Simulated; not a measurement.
Crystal: MoPt.

```
Pt Mo
1.0
     2.82147    0.00000    0.00000
    -1.41074    2.44347    0.00000
     0.00000    0.00000    4.52709
Pt Mo
1 1
Direct
  0.33333 0.66667 0.50000
  0.66667 0.33333 0.00000
```

The cell comes from a database or a generator and needn't be the stable form of this composition.

| Property | Result |
| --- | --- |
| Program | unnamed code |
| Task | phonons |
| Functional | PBEsol |
| Potentials or basis | built-in PAW |
| Cutoff | 420 eV (not typed: the program's choice for these potentials) |
| k mesh | 10 × 10 × 6 |
| Occupations | fermi-dirac, width 0.05 eV |
| Spin | no spin polarisation |
| q mesh | 2 × 2 × 2 |
| Path | [["G", "M", "K", "G", "A", "L", "H", "A"], ["L", "M"], ["K", "H"]] |
| Points for each segment of the path | 8 |

Q: Is this structure dynamically stable at this level, and how far does the spectrum reach?

A: Yes, as far as this q mesh shows: no mode on the path is imaginary. The highest frequency is 222 cm⁻¹.

A q mesh this small can miss soft modes between its points.

Caveat: the q mesh is small, so phonon branches between its points and thermal values are rough.

The PBEsol phonon run behind this took 73 s of wall time on 2 threads of Arm Neoverse V1, with a peak memory of 0.58 GiB. The command was `dft run input.yaml --threads 2 --pin off --max-ram 5632MiB --backend cpu --events-out ev --progress --plain --runs-dir out`. The host was shared with other jobs. The program was a development build.
